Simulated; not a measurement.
(001) slab cut from the bulk of WSe2, 15 Å of vacuum:

```xyz
6
Lattice="3.2703 0.0000 0.0000 -1.6351 2.8321 0.0000 0.0000 0.0000 35.0068" Properties=species:S:1:pos:R:3 pbc="T T T"
Se    0.0000    1.8881    7.5000
W     0.0000    0.0000    9.1728
Se    0.0000    1.8881   10.8455
Se    0.0000    1.8881   24.1612
W     0.0000    0.0000   25.8340
Se    0.0000    1.8881   27.5068
```

Level of theory: DFT PBEsol, scalar-relativistic, plane waves, PAW. Cutoff 420 eV; k points 9×9×1 on the computed 6-atom cell (Γ-centred); Gaussian smearing, width 0.05 eV; no spin polarisation. The cell repeats along c with a dipole correction in the vacuum.

This base run converges in 10 iterations with a largest force of 0.001 eV/Å.

One setting at a time is then changed, some of them on purpose to poor values; changes count from the base run, energies are extrapolated to zero smearing, γ keeps the base's bulk energy, atoms stay where they are, a change of functional drops any dispersion correction, and risky runs are capped at 50 to 100 iterations.

Problem. What happens with mixing β = 0.02?

Solution. It converges in 10 iterations; ΔE (meV/atom) 0.0, Δγ (J/m²) 0.000, largest force (eV/Å) 0.001, largest change of a force (eV/Å) 0.000.

Problem. What happens with n_extra_bands = 30?

Solution. It converges in 10 iterations; ΔE (meV/atom) 0.0, Δγ (J/m²) 0.000, largest force (eV/Å) 0.001, largest change of a force (eV/Å) 0.000.

Problem. What happens with the slab thickened to 12 atoms (same faces, atoms at the bulk's places)?

Solution. It converges in 11 iterations; ΔE (meV/atom) 0.0, Δγ (J/m²) 0.000, largest force (eV/Å) 0.001.

Problem. What happens with occupations cold 0.2 eV?

Solution. It converges in 11 iterations; ΔE (meV/atom) 0.0, Δγ (J/m²) 0.000, largest force (eV/Å) 0.001, largest change of a force (eV/Å) 0.000.

Problem. What happens with occupations gaussian 0.5 eV?

Solution. It converges in 10 iterations; ΔE (meV/atom) +0.3, Δγ (J/m²) +0.002, largest force (eV/Å) 0.000, largest change of a force (eV/Å) 0.001.

Spin–orbit coupling is left out, which can shift energies with elements as heavy as these.

The reference crystal is a form of WSe2, which isn't its usual structure.

Cost: 10 runs of about 4.2 core-minutes in all, on Intel Xeon Platinum 8488C (Sapphire Rapids) (shared hosts).